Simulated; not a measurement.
# Compressing SrPd₅: a fit and a missing row

SrPd₅, P6/mmm, a = 5.363 Å, c = 4.354 Å. The structure is a COD entry; whether it is the stable form wasn't checked. The program: PBEsol, PAW, 420 eV, Γ-centred 12×12×8 mesh on 6 atoms, Gaussian smearing 0.10 eV; no spin polarisation. Shape and atoms are relaxed at each volume; pressure is positive in compression.

| V (Å³/atom) | P (GPa) |
| --- | --- |
| 15.904 | 22.83 |
| 16.447 | ? |
| 16.989 | 9.33 |
| 17.531 | 4.24 |
| 18.073 | 0.01 |
| 18.615 | -3.50 |
| 19.157 | -6.41 |
| 19.880 | -9.52 |

Q: Take V0 = 18.073 Å³/atom, count pressures from its P0 = 0.01 GPa, fit the third-order Birch–Murnaghan form to the other rows, and predict the missing pressure.

A: With the Eulerian strain f = ½[(V0/V)^(2/3) − 1] and y = (P − P0)/[3f(1 + 2f)^(5/2)], the form is the line y = B0 + 1.5 B0 (B0′ − 4) f. Rows (f, y): 0.04449, 138.2; 0.02105, 133.1; 0.01025, 130.8; -0.00975, 126.1; -0.01904, 123.9; -0.03078, 121.0. Means f = 0.002703, y = 128.85; Σ(Δf)² = 0.003889, ΣΔfΔy = 0.8881; the slope is their ratio. y = 128.2 + 228.4 f GPa, so B0 = 128.2 GPa and B0′ = 4 + 2 × (228.4)/(3 × 128.2) = 5.19. At V = 16.447, f = 0.03243, y = 135.61 and P = 15.45 GPa. The run gave 15.45 GPa, the same to the digits shown.

Wall-clock times with 6 atoms in the input, where recorded: PBEsol fixed-volume relaxation (7 runs), 72 s to 2 min each; PBEsol cell relaxation, 2.8 min. They ran on one thread of Arm Neoverse V2 or Intel Xeon Platinum 8124M (Skylake/Cascade Lake). The times give a sense of scale, and aren't a controlled comparison. The hosts were shared, and the program was a development build.
